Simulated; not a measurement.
## ZrO2 with fluorine replacing O: gradients before and after relaxing the atoms

Start: a supercell of ZrO2 (fluorite type, Fm-3m) built from a COD entry (the entry's cell lengths or inner coordinates differ somewhat from later room-temperature determinations), with all atoms left at the host's positions.

```cif
data_Zr8O15F
_symmetry_space_group_name_H-M 'F-43m'
_symmetry_Int_Tables_number 216
_cell_length_a 10.1400
_cell_length_b 10.1400
_cell_length_c 10.1400
_cell_angle_alpha 90.000
_cell_angle_beta 90.000
_cell_angle_gamma 90.000
loop_
_atom_site_label
_atom_site_type_symbol
_atom_site_symmetry_multiplicity
_atom_site_Wyckoff_symbol
_atom_site_fract_x
_atom_site_fract_y
_atom_site_fract_z
Zr1 Zr 16 e 0.3750 0.1250 0.3750
Zr4 Zr 16 e 0.8750 0.8750 0.6250
F F 4 a 0.5000 0.0000 0.5000
O10 O 24 g 0.7500 0.0000 0.7500
O16 O 4 b 0.0000 0.5000 0.0000
O17 O 4 d 0.7500 0.7500 0.7500
O18 O 24 f 0.0000 0.7500 0.0000
O24 O 4 c 0.2500 0.2500 0.2500
```

One atom of each set is listed; the run and its k-mesh use a cell of 24 atoms with edges of 7.17, 7.17, 7.17 Å.

Method: Kohn–Sham DFT, PBE, plane waves and PAW, scalar-relativistic, 420 eV cutoff, Γ-centred 3×3×3 k-points, Fermi–Dirac smearing 0.01 eV, cell charge +1.

The largest force at the start is 3.0 eV/Å. Relaxing the ions at fixed cell moves them by 0.069 Å at most (atom 2, Zr) and 0.041 Å rms.

```csv
site,moved (Å),first shell before,first shell after,V_zz before (10²¹ V/m²),η before
Zr1,0.069,"1 F at 2.20 Å, 7 O at 2.20 Å","7 O at 2.13–2.19 Å, 1 F at 2.26 Å",7.02,0.00
Zr4,0.005,8 O at 2.20 Å,8 O at 2.19–2.23 Å,-0.60,0.00
F,0.000,4 Zr at 2.20 Å,4 Zr at 2.26 Å,0.00,–
O10,0.013,4 Zr at 2.20 Å,4 Zr at 2.17–2.20 Å,-0.18,0.95
O18,0.057,4 Zr at 2.20 Å,4 Zr at 2.19–2.23 Å,1.02,0.22
```

Question: What are V_zz and η after the relaxation?

Answer: 

| site | V_zz after | η after | change of V_zz |
| --- | --- | --- | --- |
| Zr1 | 6.16 | 0.00 | -0.86 |
| Zr4 | -0.73 | 0.00 | -0.13 |
| F | 0.00 | – | 0.00 |
| O10 | -0.79 | 0.04 | – |
| O18 | 0.57 | 0.30 | -0.45 |

The largest change of V_zz along a kept axis is on Zr1, from 7.02 to 6.16. In per cent, |V_zz| changes by -12 to +22 on Zr, -44 on O (all sites that start above 0.5). On O10 the largest principal value lies along another axis in the second run, so the two V_zz can't be compared directly. Other sites without a gradient aren't listed.

The defect repeats with the cell of 24 atoms, so it feels its images: sites between two images don't show the values beside a lone defect, and zeros or small values of η there can come from the images' arrangement. This high-symmetry form of ZrO2 is unstable when cold, to shifts of the oxygen columns, towards the tetragonal form. The symmetry of the cell holds that distortion back, wholly or in part, and it would change the field gradients, the more the larger the distortion. A uniform background compensates the cell's charge. Without spin–orbit coupling (the program notes it for Zr) the gradients can shift by some per cent, and by up to a factor of two, as the program warns. The cell keeps the host's lattice, where the PBE pressure is 10 GPa (in a charged cell this depends on the convention for the mean potential).
Before: The neighbours have not yet relaxed around the defect (largest force 3.0 eV/Å), so a real crystal will differ.
After: The relaxation keeps the site symmetry -43m of the start, so the impurity can't leave its site; a start off the site could end lower.

Time and hardware: of two timed runs behind this (inputs of 24 atoms), the shorter took 22 s of wall time and the longer 56 s, on one thread of Arm Neoverse V1. Launch command: `dft run input.yaml --threads 1 --pin off --max-ram 2560MiB --backend cpu --events-out ev --progress --plain --runs-dir out`. The machines were shared, so the times are rough. The program was a development build.
